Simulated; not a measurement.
# Formation energy of ReB2

The computed numbers are results of PBE, scalar-relativistic (no spin polarisation) in a plane-wave PAW code at 420 eV, 12×12×4 k-mesh, Gaussian smearing of 0.05 eV. The datasets are the program's generated set soft_2.

The chain of runs began from a cell as deposited in COD, expanded in volume.

Symmetry: P6_3/mmc, No. 194, hexagonal system. The conventional cell has a = 2.909 Å, b = 2.909 Å, c = 7.499 Å, α = 90.00°, β = 90.00°, γ = 120.00°. Re (site symmetry -6m2) has 8 B at 2.23 to 2.26 Å as nearest neighbours. B (site symmetry 3m) has 3 B at 1.83 Å as nearest neighbours. (Neighbours are counted to 15 % beyond the shortest distance.)

The elements were computed in their standard states with the same datasets, cutoff and functional. Absolute energies hang on the potentials; compare differences alone.

Energy of the relaxed cell (6 atoms, smearing extrapolated to zero): -22362.394 eV. Elements, in eV/atom: Re -10868.076, B -155.914.

Task: What is the formation energy?

Result: [-22362.394 − (2 × -10868.076 + 4 × -155.914)] / 6 = -0.43 eV/atom, or -42 kJ per mole of atoms.

The value is for 0 K, without zero-point energy. A negative value shows stability against the elements alone, not against other compounds or structures.

Scalar-relativistic only: spin–orbit splittings of the heavy atoms' levels are missing.

Run time: a run of the PBE single point behind this (6 atoms in its input) took 21 s (wall time) on 4 threads of Arm Neoverse V2, with a peak memory of 0.45 GiB. Command: `dft run input.yaml --threads 4 --pin off --max-ram 7168MiB --backend cpu --events-out ev --progress --plain --runs-dir out`. The host was shared, so the time is rough. The program was a development build.
